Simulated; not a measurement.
Write the native input for the program that does the following.

| Quantity | Value |
| --- | --- |
| Task | band structure |
| Functional | LDA |
| Potentials or basis | built-in PAW |
| Cutoff | 420 eV (not typed: the program's choice for these potentials) |
| k mesh | 10 × 10 × 5 |
| Occupations | fermi-dirac, width 0.05 eV |
| Spin | no spin polarisation |
| Path | [["G", "Y", "F", "L", "I"], ["I1", "Z", "F1"], ["Y", "X1"], ["X", "G", "N"], ["M", "G"]] |
| Points for each segment of the path | 14 |

Crystal: CuO (Tenorite).

```xyz
4
Lattice="2.3418 -1.7113 0.0000 2.3418 1.7113 0.0000 -0.8500 0.0000 5.0579" Properties=species:S:1:pos:R:3 pbc="T T T"
Cu    0.7459   -0.8557    2.5289
Cu    1.1709    0.8557    0.0000
O     1.7043    0.2793    3.7934
O     2.1293   -0.2793    1.2645
```

One way to write it, as run:

input.yaml

```yaml
crystal:
  lattice:
    - [2.34185, -1.7113, 0.0]
    - [2.34185, 1.7113, 0.0]
    - [-0.8500274268, 0.0, 5.0578693947]
  atoms:
    - { symbol: Cu, position: [0.5, 0.0, 0.5] }
    - { symbol: Cu, position: [0.0, 0.5, 0.0] }
    - { symbol: O, position: [0.4184, 0.5816, 0.75] }
    - { symbol: O, position: [0.5816, 0.4184, 0.25] }
hamiltonian:
  xc: lda
  pseudopotentials: { kind: paw }
kpoints:
  mp_grid: { grid: [10, 10, 5] }
  band_path:
    path:
      - [[0.0, 0.0, 0.0], [-0.5, -0.5, 0.0], [-0.5247847702, -0.5247847702, 0.3275098836], [-0.5, -0.5, 0.5], [-0.6335075857, -0.3664924143, 0.5]]
      - [[-0.3664924143, 0.3664924143, 0.5], [0.0, 0.0, 0.5], [-0.4752152298, -0.4752152298, 0.6724901164]]
      - [[-0.5, -0.5, 0.0], [-0.612731633, -0.387268367, 0.0]]
      - [[-0.387268367, 0.387268367, 0.0], [0.0, 0.0, 0.0], [-0.5, 0.0, 0.0]]
      - [[-0.5, 0.0, 0.5], [0.0, 0.0, 0.0]]
    npoints: 14
scf:
  occupations: { method: fermi_dirac, width: 0.05 }
  n_extra_bands: 10
output:
  forces: true
  stress: true
  eigenvalues: true
  fatbands: false
```

Potentials or basis: built-in PAW.

The run is started by

```sh
$ dft run input.yaml --threads 2 --pin off --max-ram 5632MiB --backend cpu --events-out ev --progress --plain --runs-dir out
```

It gave:

| Quantity | Value |
| --- | --- |
| Pressure | -9.6 GPa |
| Largest force | 0.473 eV/Å |
| Band gap on the k mesh | none (metal or under the smearing width) |

Caveat: the pressure holds a Pulay correction of +0.9 GPa for the finite cutoff; the run has no spin polarisation; semilocal functionals often make such compounds metallic where correlation or magnetic order opens a gap, which also shifts bond lengths; the PAW data sets come from PBE, with cores solved anew for the run's functional, which leaves a small shift of forces and pressure.

Wall time 26 s on 2 threads of Intel(R) Xeon(R) Processor @ 2.50GHz (Skylake/Cascade Lake), on a shared host, peak memory 0.44 GiB.
